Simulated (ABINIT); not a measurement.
# CdTe (F-43m) in ABINIT: further runs

One crystal, CdTe, is run at these levels: revPBE, LDA-Teter, revPBE+D3, PBE, WC; tasks: equation of state.

Program: ABINIT 10.8.3 (patched build). These are calculated values, not measurements. Logs are shortened: lines on timing, memory, paths and dates and some standing lists are left out, and cuts for length are marked. The log counts tension as positive stress, the text compression.

**The experiment to reproduce.**

“Multiscale insight into the Cd1-xZnxTe vibrational-mechanical properties -- High-pressure experiments and ab initio calculations”, 2023, arxiv:2306.14539 quotes, for a powder of CdTe: bulk modulus 42 ± 2 GPa.

The runs below are set against these values where they give the same quantity.

## (1) Starting point

Symmetry: F-43m, No. 216, cubic system. The conventional cell has a = 6.410 Å, b = 6.410 Å, c = 6.410 Å, α = 90.00°, β = 90.00°, γ = 90.00°. Te (site symmetry -43m) is surrounded by 4 Cd at 2.78 Å. Around Cd (site symmetry -43m) lie 4 Te at 2.78 Å.

## (2) Equation of state, revPBE

Contents of run.abi:

```
# Datasets: one volume each
ndtset 7
getwfk -1
scalecart1 3*0.9795861087
scalecart2 3*0.9864848297
scalecart3 3*0.9932883884
scalecart4 3*1.0000000000
scalecart5 3*1.0066227096
scalecart6 3*1.0131594038
scalecart7 3*1.0196128224

# Pseudopotentials
pp_dirpath "./"
pseudos "Te.GGA_PBE-JTH.xml, Cd.GGA_PBE-JTH.xml"

# Structure
acell 8.5652865883 8.5652865883 8.5652865883
rprim
     0.0000000000     0.7071067812     0.7071067812
     0.7071067812     0.0000000000     0.7071067812
     0.7071067812     0.7071067812     0.0000000000
ntypat 2
znucl 52 48
natom 2
typat 1 2
xred
     0.7500000000     0.7500000000     0.7500000000
     0.0000000000     0.0000000000     0.0000000000

# Plane-wave basis
ecut 17.0
pawecutdg 34.0

# k points
kptopt 1
ngkpt 7 7 7
nshiftk 1
shiftk 0.0 0.0 0.0

# Exchange and correlation
ixc 14

# Bands and occupations
nband 13
occopt 3
tsmear 0.00183747

# SCF cycle
nstep 100
tolvrs 1.0e-9

# Output
iomode 3
prtwf 1
prtden 0
prteig 0
prtebands 0
```

Potentials or basis: JTH PAW PBE v2.0.

Launch:

```console
$ abinit run.abi > log 2>&1
```

run.abo:

```text
.Version 10.8.3 of ABINIT
 DATASET    1 : space group F-4 3 m (#216); Bravais cF (face-center cubic)
================================================================================
 Values of the parameters that define the memory need for DATASET  1.
     intxc =       0    ionmov =       0      iscf =      17    lmnmax =      18
     lnmax =       6     mgfft =      32  mpssoang =       3    mqgrid =    3001
     natom =       2  nloc_mem =       2    nspden =       1   nspinor =       1
    nsppol =       1      nsym =      24    n1xccc =       1    ntypat =       2
    occopt =       3   xclevel =       2
       mpw =        1416          nfft =       32768          nkpt =          20
 PAW method is used; the additional fine FFT grid is defined by:
   mgfftf=        48    nfftf =    110592
================================================================================
================================================================================
[... 71 lines left out ...]
 DATASET    7 : space group F-4 3 m (#216); Bravais cF (face-center cubic)
================================================================================
 Values of the parameters that define the memory need for DATASET  7.
     intxc =       0    ionmov =       0      iscf =      17    lmnmax =      18
     lnmax =       6     mgfft =      36  mpssoang =       3    mqgrid =    3001
     natom =       2  nloc_mem =       2    nspden =       1   nspinor =       1
    nsppol =       1      nsym =      24    n1xccc =       1    ntypat =       2
    occopt =       3   xclevel =       2
       mpw =        1600          nfft =       46656          nkpt =          20
 PAW method is used; the additional fine FFT grid is defined by:
   mgfftf=        48    nfftf =    110592
================================================================================
================================================================================

--------------------------------------------------------------------------------
------------- Echo of variables that govern the present computation ------------
--------------------------------------------------------------------------------
 -outvars: echo values of preprocessed input variables --------
            acell      8.5652865883E+00  8.5652865883E+00  8.5652865883E+00 Bohr
              amu      1.27600000E+02  1.12411000E+02
             ecut      1.70000000E+01 Hartree
           getwfk          -1
              ixc          14
           jdtset        1    2    3    4    5    6    7
         kptrlatt        7    0    0      0    7    0      0    0    7
          kptrlen1     5.87330503E+01
          kptrlen2     5.91466770E+01
          kptrlen3     5.95545980E+01
          kptrlen4     5.99570061E+01
          kptrlen5     6.03540840E+01
          kptrlen6     6.07460046E+01
          kptrlen7     6.11329322E+01
            natom           2
            nband          13
           ndtset           7
[... 75 lines left out ...]

================================================================================

 chkinp: Checking input parameters for consistency, jdtset=   1.

 chkinp: Checking input parameters for consistency, jdtset=   2.
[... 40 lines left out ...]
 getcut: wavevector=  0.0000  0.0000  0.0000  ngfft=  48  48  48
         ecut(hartree)=     34.000   => boxcut(ratio)=   2.17948

--- Pseudopotential description ------------------------------------------------
- pspini: atom type   1  psp file is ./Te.GGA_PBE-JTH.xml
 Pseudopotential format is: paw10
 basis_size (lnmax)=  4 (lmn_size=  8), orbitals=   0   0   1   1
 Spheres core radius: rc_sph= 2.31107438
 Shapefunction is SIN type: shapef(r)=[sin(pi*r/rshp)/(pi*r/rshp)]**2
 Radius for shape functions =  2.10488624
 Compensation charge density is not taken into account in XC energy/potential

- pspini: atom type   2  psp file is ./Cd.GGA_PBE-JTH.xml
 Pseudopotential format is: paw10
 basis_size (lnmax)=  6 (lmn_size= 18), orbitals=   0   0   1   1   2   2
 Spheres core radius: rc_sph= 2.50233826
 Shapefunction is BESSEL type: shapef(r,l)=aa(1,l)*jl(q(1,l)*r)+aa(2,l)*jl(q(2,l)*r)
 Radius for shape functions =  2.31074885
 Compensation charge density is not taken into account in XC energy/potential

   2.44797133E+03                                ecore*ucvol(ha*bohr**3)
--------------------------------------------------------------------------------

[... 1283 lines left out ...]
-Cartesian components of stress tensor (GPa)         [Pressure=  2.4116E+00 GPa]
- sigma(1 1)= -2.41156950E+00  sigma(3 2)=  0.00000000E+00
- sigma(2 2)= -2.41156950E+00  sigma(3 1)=  0.00000000E+00
- sigma(3 3)= -2.41156950E+00  sigma(2 1)=  0.00000000E+00

== END DATASET(S) ==============================================================
================================================================================

 -outvars: echo values of variables after computation  --------
            acell      8.5652865883E+00  8.5652865883E+00  8.5652865883E+00 Bohr
           etotal1    -5.5823354961E+01
           etotal2    -5.5826031933E+01
           etotal3    -5.5828296772E+01
           etotal4    -5.5830173614E+01
           etotal5    -5.5831696464E+01
           etotal6    -5.5832932177E+01
           etotal7    -5.5833870678E+01
            fcart1    -3.9364965660E-47  1.4182723574E-30  3.9364965660E-47
                       3.9364965660E-47 -1.4182723574E-30 -3.9364965660E-47
            fcart2    -5.6334161778E-30 -7.7191035358E-47  5.6334161778E-30
                       5.6334161778E-30  7.7191035358E-47 -5.6334161778E-30
            fcart3    -0.0000000000E+00 -0.0000000000E+00 -0.0000000000E+00
                      -0.0000000000E+00 -0.0000000000E+00 -0.0000000000E+00
            fcart4    -0.0000000000E+00 -0.0000000000E+00 -0.0000000000E+00
                      -0.0000000000E+00 -0.0000000000E+00 -0.0000000000E+00
            fcart5    -0.0000000000E+00 -0.0000000000E+00 -0.0000000000E+00
                      -0.0000000000E+00 -0.0000000000E+00 -0.0000000000E+00
[... 38 lines left out ...]
                       0.0000000000E+00  0.0000000000E+00  0.0000000000E+00
           xangst1     4.7093602144E+00  4.7093602144E+00  4.7093602144E+00
                       0.0000000000E+00  0.0000000000E+00  0.0000000000E+00
           xangst2     4.7425258156E+00  4.7425258156E+00  4.7425258156E+00
                       0.0000000000E+00  0.0000000000E+00  0.0000000000E+00
           xangst3     4.7752339241E+00  4.7752339241E+00  4.7752339241E+00
                       0.0000000000E+00  0.0000000000E+00  0.0000000000E+00
           xangst4     4.8074999968E+00  4.8074999968E+00  4.8074999968E+00
                       0.0000000000E+00  0.0000000000E+00  0.0000000000E+00
           xangst5     4.8393386732E+00  4.8393386732E+00  4.8393386732E+00
                       0.0000000000E+00  0.0000000000E+00  0.0000000000E+00
           xangst6     4.8707638305E+00  4.8707638305E+00  4.8707638305E+00
                       0.0000000000E+00  0.0000000000E+00  0.0000000000E+00
           xangst7     4.9017886404E+00  4.9017886404E+00  4.9017886404E+00
                       0.0000000000E+00  0.0000000000E+00  0.0000000000E+00
             xred      7.5000000000E-01  7.5000000000E-01  7.5000000000E-01
                       0.0000000000E+00  0.0000000000E+00  0.0000000000E+00
 Calculation completed.
```

Run time: 2 min. Hardware: 1 thread of Arm Neoverse V1, shared host; peak memory 0.16 GiB.

Results:

| Item | Value |
| --- | --- |
| Equilibrium volume | 37.47 Å³/atom (rough: see the caveat) |
| Bulk modulus | 32 GPa (rough) |

Energy against volume, from the lowest point:
```csv
volume (Å³/atom),energy (meV/atom)
30.947,143.07
31.605,106.65
32.263,75.84
32.922,50.30
33.580,29.58
34.239,12.77
34.897,0.00
```

Caveat: the cutoff is too short for stress, so the log's stress isn't used; pressures at fixed basis lie under the slope of the energies; the minimum lies near or beyond the end of the volumes run; the PAW data sets were made with another functional, which shifts forces and pressure a little. The run has no spin-orbit coupling, so splittings on Te are missing.

## (3) Equation of state, LDA-Teter

Edit run.abi of step 2 so:

```diff
@@ -13,10 +13,10 @@
 pp_dirpath "./"
-pseudos "Te.GGA_PBE-JTH.xml, Cd.GGA_PBE-JTH.xml"
+pseudos "Te.LDA_PW-JTH.xml, Cd.LDA_PW-JTH.xml"
 
 # Structure
-acell 8.5652865883 8.5652865883 8.5652865883
+acell 3*1.0 Angstrom
 rprim
-     0.0000000000     0.7071067812     0.7071067812
-     0.7071067812     0.0000000000     0.7071067812
-     0.7071067812     0.7071067812     0.0000000000
+     0.0000000000     3.2050000000     3.2050000000
+     3.2050000000     0.0000000000     3.2050000000
+     3.2050000000     3.2050000000     0.0000000000
 ntypat 2
@@ -30,3 +30,3 @@
 # Plane-wave basis
-ecut 17.0
+ecut 462.593566 eV
 pawecutdg 34.0
@@ -40,3 +40,3 @@
 # Exchange and correlation
-ixc 14
+ixc 1
 
@@ -45,3 +45,3 @@
 occopt 3
-tsmear 0.00183747
+tsmear 0.05 eV
```

Potentials or basis: JTH PAW LDA v2.0.

Launch:

```console
$ abinit run.abi > log 2>&1
```

run.abo:

```text
.Version 10.8.3 of ABINIT
 DATASET    1 : space group F-4 3 m (#216); Bravais cF (face-center cubic)
================================================================================
 Values of the parameters that define the memory need for DATASET  1.
     intxc =       0    ionmov =       0      iscf =      17    lmnmax =      18
     lnmax =       6     mgfft =      32  mpssoang =       3    mqgrid =    3001
     natom =       2  nloc_mem =       2    nspden =       1   nspinor =       1
    nsppol =       1      nsym =      24    n1xccc =       1    ntypat =       2
    occopt =       3   xclevel =       1
       mpw =        1416          nfft =       32768          nkpt =          20
 PAW method is used; the additional fine FFT grid is defined by:
   mgfftf=        48    nfftf =    110592
================================================================================
================================================================================
[... 71 lines left out ...]
 DATASET    7 : space group F-4 3 m (#216); Bravais cF (face-center cubic)
================================================================================
 Values of the parameters that define the memory need for DATASET  7.
     intxc =       0    ionmov =       0      iscf =      17    lmnmax =      18
     lnmax =       6     mgfft =      36  mpssoang =       3    mqgrid =    3001
     natom =       2  nloc_mem =       2    nspden =       1   nspinor =       1
    nsppol =       1      nsym =      24    n1xccc =       1    ntypat =       2
    occopt =       3   xclevel =       1
       mpw =        1600          nfft =       46656          nkpt =          20
 PAW method is used; the additional fine FFT grid is defined by:
   mgfftf=        48    nfftf =    110592
================================================================================
================================================================================

--------------------------------------------------------------------------------
------------- Echo of variables that govern the present computation ------------
--------------------------------------------------------------------------------
 -outvars: echo values of preprocessed input variables --------
            acell      1.8897261259E+00  1.8897261259E+00  1.8897261259E+00 Bohr
              amu      1.27600000E+02  1.12411000E+02
             ecut      1.70000000E+01 Hartree
           getwfk          -1
           jdtset        1    2    3    4    5    6    7
         kptrlatt        7    0    0      0    7    0      0    0    7
          kptrlen1     5.87330504E+01
          kptrlen2     5.91466770E+01
          kptrlen3     5.95545980E+01
          kptrlen4     5.99570062E+01
          kptrlen5     6.03540840E+01
          kptrlen6     6.07460046E+01
          kptrlen7     6.11329323E+01
            natom           2
            nband          13
           ndtset           7
            ngfft1         32      32      32
            ngfft2         32      32      32
            ngfft3         32      32      32
            ngfft4         32      32      32
            ngfft5         36      36      36
            ngfft6         36      36      36
            ngfft7         36      36      36
          ngfftdg          48      48      48
             nkpt          20
            nstep         100
             nsym          24
           ntypat           2
           occopt           3
        pawecutdg      3.40000000E+01 Hartree
           prtden           0
        prtebands           0
           prteig           0
[... 34 lines left out ...]
           xangst5     4.8393386764E+00  4.8393386764E+00  4.8393386764E+00
                       0.0000000000E+00  0.0000000000E+00  0.0000000000E+00
           xangst6     4.8707638338E+00  4.8707638338E+00  4.8707638338E+00
                       0.0000000000E+00  0.0000000000E+00  0.0000000000E+00
           xangst7     4.9017886437E+00  4.9017886437E+00  4.9017886437E+00
                       0.0000000000E+00  0.0000000000E+00  0.0000000000E+00
            xcart1     8.8994010395E+00  8.8994010395E+00  8.8994010395E+00
                       0.0000000000E+00  0.0000000000E+00  0.0000000000E+00
            xcart2     8.9620749425E+00  8.9620749425E+00  8.9620749425E+00
                       0.0000000000E+00  0.0000000000E+00  0.0000000000E+00
            xcart3     9.0238843096E+00  9.0238843096E+00  9.0238843096E+00
                       0.0000000000E+00  0.0000000000E+00  0.0000000000E+00
            xcart4     9.0848583503E+00  9.0848583503E+00  9.0848583503E+00
                       0.0000000000E+00  0.0000000000E+00  0.0000000000E+00
            xcart5     9.1450247289E+00  9.1450247289E+00  9.1450247289E+00
                       0.0000000000E+00  0.0000000000E+00  0.0000000000E+00
            xcart6     9.2044096698E+00  9.2044096698E+00  9.2044096698E+00
                       0.0000000000E+00  0.0000000000E+00  0.0000000000E+00
            xcart7     9.2630380637E+00  9.2630380637E+00  9.2630380637E+00
                       0.0000000000E+00  0.0000000000E+00  0.0000000000E+00
             xred      7.5000000000E-01  7.5000000000E-01  7.5000000000E-01
                       0.0000000000E+00  0.0000000000E+00  0.0000000000E+00
            znucl       52.00000   48.00000

================================================================================

 chkinp: Checking input parameters for consistency, jdtset=   1.

 chkinp: Checking input parameters for consistency, jdtset=   2.
[... 40 lines left out ...]
 getcut: wavevector=  0.0000  0.0000  0.0000  ngfft=  48  48  48
         ecut(hartree)=     34.000   => boxcut(ratio)=   2.17948

--- Pseudopotential description ------------------------------------------------
- pspini: atom type   1  psp file is ./Te.LDA_PW-JTH.xml
 Pseudopotential format is: paw10
 basis_size (lnmax)=  4 (lmn_size=  8), orbitals=   0   0   1   1
 Spheres core radius: rc_sph= 2.31107438
 Shapefunction is SIN type: shapef(r)=[sin(pi*r/rshp)/(pi*r/rshp)]**2
 Radius for shape functions =  2.10488624
 Compensation charge density is not taken into account in XC energy/potential

- pspini: atom type   2  psp file is ./Cd.LDA_PW-JTH.xml
 Pseudopotential format is: paw10
 basis_size (lnmax)=  6 (lmn_size= 18), orbitals=   0   0   1   1   2   2
 Spheres core radius: rc_sph= 2.50233826
 Shapefunction is BESSEL type: shapef(r,l)=aa(1,l)*jl(q(1,l)*r)+aa(2,l)*jl(q(2,l)*r)
 Radius for shape functions =  2.31074885
 Compensation charge density is not taken into account in XC energy/potential

   2.40960739E+03                                ecore*ucvol(ha*bohr**3)
--------------------------------------------------------------------------------

[... 1283 lines left out ...]
-Cartesian components of stress tensor (GPa)         [Pressure= -2.5150E+00 GPa]
- sigma(1 1)=  2.51502171E+00  sigma(3 2)=  0.00000000E+00
- sigma(2 2)=  2.51502171E+00  sigma(3 1)=  0.00000000E+00
- sigma(3 3)=  2.51502171E+00  sigma(2 1)=  0.00000000E+00

== END DATASET(S) ==============================================================
================================================================================

 -outvars: echo values of variables after computation  --------
            acell      1.8897261259E+00  1.8897261259E+00  1.8897261259E+00 Bohr
           etotal1    -5.6133381817E+01
           etotal2    -5.6134245872E+01
           etotal3    -5.6134763004E+01
           etotal4    -5.6134954451E+01
           etotal5    -5.6134851492E+01
           etotal6    -5.6134517222E+01
           etotal7    -5.6133939952E+01
            fcart1     0.0000000000E+00  5.3185213368E-31 -3.5456808912E-31
                       0.0000000000E+00 -5.3185213368E-31  3.5456808912E-31
            fcart2    -0.0000000000E+00 -0.0000000000E+00 -0.0000000000E+00
                      -0.0000000000E+00 -0.0000000000E+00 -0.0000000000E+00
            fcart3     4.3709608754E-32  4.3709608754E-32 -1.3112882626E-31
                      -4.3709608754E-32 -4.3709608754E-32  1.3112882626E-31
            fcart4     1.3893198988E-30  1.3893198988E-30 -4.1679596963E-30
                      -1.3893198988E-30 -1.3893198988E-30  4.1679596963E-30
            fcart5    -0.0000000000E+00 -0.0000000000E+00 -0.0000000000E+00
                      -0.0000000000E+00 -0.0000000000E+00 -0.0000000000E+00
[... 38 lines left out ...]
                       0.0000000000E+00  0.0000000000E+00  0.0000000000E+00
           xangst1     4.7093602176E+00  4.7093602176E+00  4.7093602176E+00
                       0.0000000000E+00  0.0000000000E+00  0.0000000000E+00
           xangst2     4.7425258188E+00  4.7425258188E+00  4.7425258188E+00
                       0.0000000000E+00  0.0000000000E+00  0.0000000000E+00
           xangst3     4.7752339272E+00  4.7752339272E+00  4.7752339272E+00
                       0.0000000000E+00  0.0000000000E+00  0.0000000000E+00
           xangst4     4.8075000000E+00  4.8075000000E+00  4.8075000000E+00
                       0.0000000000E+00  0.0000000000E+00  0.0000000000E+00
           xangst5     4.8393386764E+00  4.8393386764E+00  4.8393386764E+00
                       0.0000000000E+00  0.0000000000E+00  0.0000000000E+00
           xangst6     4.8707638338E+00  4.8707638338E+00  4.8707638338E+00
                       0.0000000000E+00  0.0000000000E+00  0.0000000000E+00
           xangst7     4.9017886437E+00  4.9017886437E+00  4.9017886437E+00
                       0.0000000000E+00  0.0000000000E+00  0.0000000000E+00
             xred      7.5000000000E-01  7.5000000000E-01  7.5000000000E-01
                       0.0000000000E+00  0.0000000000E+00  0.0000000000E+00
 Calculation completed.
```

Wall time 98 s (1 thread of Arm Neoverse V1, shared host); peak memory 0.14 GiB.

Results:

- Equilibrium volume: 33.02 Å³/atom
- Bulk modulus: 46 GPa
- Pressure derivative of the bulk modulus: 4.8

Energy against volume, from the lowest point:
| volume (Å³/atom) | energy (meV/atom) |
| --- | --- |
| 30.947 | 21.40 |
| 31.605 | 9.64 |
| 32.263 | 2.60 |
| 32.922 | 0.00 |
| 33.580 | 1.40 |
| 34.239 | 5.95 |
| 34.897 | 13.80 |

Caveat: the cutoff is too short for stress, so the log's stress isn't used; pressures at fixed basis lie under the slope of the energies. Spin-orbit coupling is left out, which matters for the levels of Te.

(Part 1 of 2 ends here.)
